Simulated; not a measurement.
ZrPt₃: computed properties

All numbers below come from DFT r2SCAN, scalar-relativistic, plane waves, PAW.

Cutoff 500 eV; k points 10×10×10 on the computed 4-atom cell (Γ-centred); Gaussian smearing, width 0.10 eV; no spin polarisation.

The structure is relaxed at this level of theory with its symmetry kept. Whether it is the stable form of this composition wasn't checked.

Space group Pm-3m (No. 221). a = 4.022 Å, b = 4.022 Å, c = 4.022 Å, α = 90.00°, β = 90.00°, γ = 90.00°
```json
{"atom": "Zr", "site": "1a", "symmetry": "m-3m", "x": "0.0000", "y": "0.0000", "z": "0.0000"}
{"atom": "Pt", "site": "3c", "symmetry": "4/mm.m", "x": "0.0000", "y": "0.5000", "z": "0.5000"}
```

**Question.** Formation energy from the elements' standard states (uncorrected)?

**Answer.** -1.106 eV/atom.

**Question.** Density of states at the Fermi level?

**Answer.** 0.45 states/eV per cell.

**Question.** Löwdin character within 0.5 eV of the Fermi level?

**Answer.** Zr 4d 46 %, Pt 5d 28 %, Pt 6s 13 %, unprojected 12 %.

**Question.** Bulk modulus?

**Answer.** 241 GPa.

**Question.** Its pressure derivative?

**Answer.** 4.9.

**Question.** Bader charges (e)?

**Answer.** Zr (1 in the cell) 1.96, Pt (3 in the cell) -0.65.

Spin-orbit coupling is left out, which matters for the bands of heavy elements.

Timing: 8 of the runs behind this needed 7.5 to 88 s of wall time each (median 20 s), on 1 to 4 threads of Arm Neoverse V2 (where recorded). Of these: r2SCAN single point (5 runs), 20 to 65 s each on one thread; r2SCAN cell relaxation, 88 s on one thread. This isn't a like-for-like benchmark. Some hosts were shared with other jobs. The program was a development build.
